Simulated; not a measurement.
Input for the program (plane-wave DFT, PAW):

```yaml
crystal:
  lattice:
    - [4.1015240602, 2.448756179, 3.4331091354]
    - [-4.0803586406, 2.2899848657, 3.5170197745]
    - [-0.1269172809, -4.6632040009, 3.4231582085]
  atoms:
    - { symbol: Cs, position: [0.0454121276, -0.0220408636, -0.0158489153] }
    - { symbol: Ge, position: [0.4922529741, 0.5018063372, 0.5082245655] }
    - { symbol: Br, position: [-0.006619976, 0.483834175, 0.4941103565] }
    - { symbol: Br, position: [0.4934032079, 0.5099880679, 0.0640331287] }
    - { symbol: Br, position: [0.4935526659, 0.0444132831, 0.4674818641] }
basis:
  ecutwfc: 420
kpoints:
  mp_grid: { grid: [6, 6, 6] }
hamiltonian:
  xc: pbe
scf:
  occupations: { method: gaussian, width: 0.02 }
output:
  forces: true
  stress: true
  eigenvalues: true
```

It can be run as
```bash
dft run input.yaml --threads 1 --pin off --backend cpu --events-out ev --progress --plain --runs-dir out  # memory cap (--max-ram) not shown
```

The calculation used an electronic-structure code, DFT PBE, scalar-relativistic, plane waves, PAW.

From the run's log, abridged:

```
Pseudopotentials: kind: paw
Pseudopotential: Cs, paw, valence charge 9, recommended cutoff 420 eV (normal)
Pseudopotential: Ge, paw, valence charge 14, recommended cutoff 420 eV (normal)
Pseudopotential: Br, paw, valence charge 7, recommended cutoff 420 eV (normal)
Functional definition: PBE
Crystal: 5 atoms, lattice volume = 198.851 Å³
Basis set: ecut = 420 eV, 3887 PW (Γ), exchange–correlation on 80×80×80 points (8 copies of the dense FFT grid, shifted against one another)
Bands: 27, of which v1, the nominal top of the filled ones, is band 22 counted from 1 (21 counted from 0)
Symmetry: 1 space group operations
Space group: P1 (ITA 1), of the structure as read, at distance tolerance 5.8e-5 Å
k-points: 112 of 216 (time reversal used)
Initial density: superposition of atomic densities (neutral atoms: chi_scale 0, normalization atom), corrected by the library's trained network
Initial wavefunctions: pseudopotential atomic-orbital guess
Functional: x = pbe(κ = 0.804, μ = 0.21951497), c = pbe(β = 0.06672455)
SCF iter   1: F=—  HF=-18320.714094 eV  |F-HF|=—  |Δ(HF+E_count)|=         —  Δρ=8.63e-4  dr2=3.16e-3  ethr=1.77e-3  ⟨swp⟩=8.4  Hψ=15203  notcnv=0
SCF iter   2: F=—  HF=-18320.712782 eV  |F-HF|=—  |Δ(HF+E_count)|=   1.31e-3  Δρ=3.19e-4  dr2=2.26e-4  ethr=7.17e-6  ⟨swp⟩=3.1  Hψ=7582  notcnv=0  defer=111
SCF iter   3: F=—  HF=-18320.712944 eV  |F-HF|=—  |Δ(HF+E_count)|=   1.62e-4  Δρ=1.63e-4  dr2=6.60e-5  ethr=5.13e-7  ⟨swp⟩=2.7  Hψ=5136  notcnv=0
automatic band count: iteration 3 solves 26 bands in place of 27: the levels show a gap, and the empty bands left out lie too high to hold charge; the band table lists the bands solved (type scf.n_extra_bands for more)
SCF iter   4: F=—  HF=-18320.713033 eV  |F-HF|=—  |Δ(HF+E_count)|=   8.91e-5  Δρ=2.91e-5  dr2=2.37e-6  ethr=1.50e-7  ⟨swp⟩=2.0  Hψ=4681  notcnv=0
SCF iter   5: F=—  HF=-18320.713035 eV  |F-HF|=—  |Δ(HF+E_count)|=   2.11e-6  Δρ=1.17e-5  dr2=2.97e-7  ethr=5.39e-9  ⟨swp⟩=2.0  Hψ=5376  notcnv=0
SCF iter   6: F=-18320.713035 eV  HF=-18320.713035 eV  |F-HF|=2.88e-8  |Δ(HF+E_count)|=   4.01e-8  Δρ=3.96e-6  dr2=3.62e-8  ethr=2.27e-10  ⟨swp⟩=6.5  Hψ=14199  notcnv=0
SCF 1 converged in 6 iterations: F = -18320.713035 eV  dr2 = 3.62e-8
SCF converged after 6 iterations
Free energy (F): -18320.713035 eV
Harris-Foulkes:  -18320.713035 eV  (|F-HF|=2.88e-8)
Internal energy: -18320.713035 eV  (E = F + TS)
E sigma→0 (E₀):  -18320.713035 eV
Fermi energy:    3.093140 eV
--- Per-component energies (eV) ---
  E_band       = -355.798870
  E_kinetic    = 647.280275
  E_local      = -4205.833051  (includes V_loc(G=0)·N_el)
  E_nonlocal   = 652.993153
  E_hartree    = 1702.185470
  E_xc         = -1041.065486
  E_vxc        = -498.282682  (∫ρ·V_xc dr)
  E_paw        = -13819.983426  (= ΣΔE_a)
  E_vpaw       = -356.322010  (= ΣTr[D̂ρ^β])
  E_aug_tail   = 0.000294  (compensation charges beyond the density's cutoff)
  E_ewald      = -2256.290264
  E_smearing   =  0.000000  (= −TS)
--- Forces (eV/Å), atoms counted from 1 ---
  atom   1  Cs    -0.09958927    -0.02585320    -0.01385764
  atom   2  Ge     0.37720519     0.22600615    -0.58959533
  atom   3  Br    -0.09540982    -0.08570417     0.19244219
  atom   4  Br    -0.17914995     0.16441713     0.13771932
  atom   5  Br    -0.00304417    -0.27884418     0.27324769
--- Stress (GPa, compression-positive) ---
       -0.969163      -0.613616       0.147557
       -0.613616      -0.434221      -0.271789
        0.147557      -0.271789      -1.736224
  P = ⅓ Tr σ = -1.0465 GPa (-10.465 kbar)
--- Band table (eV; the first three rows and the last of 112) ---
  k-point 0: bands = ["-22.1753", "-22.1720", "-22.1499", "-22.1479", "-22.1375", "-18.2207", "-11.8108", "-11.1812", "-11.0253", "-5.0398", "-5.0248", "-5.0161", "-4.1395", "-1.2452", "-1.1949", "-1.1186", "0.8133", "0.9713", "1.1138", "1.1958", "1.2739", "1.3885", "6.3089", "7.1910", "7.3808", "7.4209"]
  k-point 1: bands = ["-22.1753", "-22.1720", "-22.1498", "-22.1479", "-22.1375", "-18.2204", "-11.7898", "-11.2007", "-11.0266", "-5.0367", "-5.0220", "-5.0138", "-4.3227", "-1.2005", "-1.1050", "-0.8124", "0.7786", "0.9243", "1.0773", "1.1614", "1.2510", "1.3435", "6.5347", "7.0702", "7.2940", "7.4794"]
  k-point 2: bands = ["-22.1753", "-22.1720", "-22.1496", "-22.1479", "-22.1375", "-18.2197", "-11.7425", "-11.2461", "-11.0282", "-5.0313", "-5.0163", "-5.0090", "-4.6119", "-1.1464", "-1.0523", "-0.0912", "0.7530", "0.8207", "1.0071", "1.1060", "1.2252", "1.3123", "5.6587", "7.1567", "7.2839", "7.3758"]
  k-point 111: bands = ["-22.1748", "-22.1720", "-22.1494", "-22.1478", "-22.1375", "-18.2176", "-11.5986", "-11.2619", "-11.1108", "-5.6138", "-5.0737", "-5.0617", "-5.0522", "0.0431", "0.1598", "0.3506", "0.4245", "0.7167", "1.4627", "1.5333", "1.5853", "2.2496", "3.9367", "4.1423", "4.6006", "7.8590"]
```

Self-consistency was reached.

Timing: the PBE single point behind this (5 atoms in its input) needed 42 s of wall time on one thread (processor not recorded). The program was a development build.
